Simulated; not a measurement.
HCl:

```
Cl H
1.0
     0.00000    2.67500    2.85500
     2.51500    0.00000    2.85500
     2.51500    2.67500    0.00000
Cl H
1 1
Direct
  0.50000 0.50000 0.50000
  0.00000 0.00000 0.00000
```

Base run:

| Property | Result |
| --- | --- |
| Program | unnamed code |
| Functional | HSE06 form with a typed share of exact exchange |
| Potentials or basis | built-in PAW |
| Cutoff | 420 eV (not typed: the program's choice for these potentials) |
| k mesh | 5 × 5 × 5 |
| Occupations | fermi-dirac, width 0.05 eV |
| Spin | no spin polarisation |

Its results: band gap on the k mesh 0.15 eV, direct; pressure -9.9 GPa.

**Question.** The run is repeated on the same cell with these changes: screening (1/å) from 0.6 to 0.3. What comes out?

**Answer.** Band gap on the k mesh 0.42 eV, direct; pressure -10.5 GPa.

Caveats: odd divisions of the mesh miss points on the zone boundary, where band edges often lie, so the gap on the mesh can be too wide; the PAW data sets come from PBE, with cores solved anew for the run's functional, which leaves a small shift of forces and pressure; the thresholds are loose for stress.

A k mesh can miss the band edges.

Two timed runs behind this (inputs of 2 atoms) took 21 s of wall time each, on 2 threads of Intel Xeon Platinum 8259CL (Skylake/Cascade Lake). Launch command: `dft run input.yaml --threads 2 --pin off --max-ram 5632MiB --backend cpu --events-out ev --progress --plain --runs-dir out`. The hosts were shared with other jobs. The program was a development build.
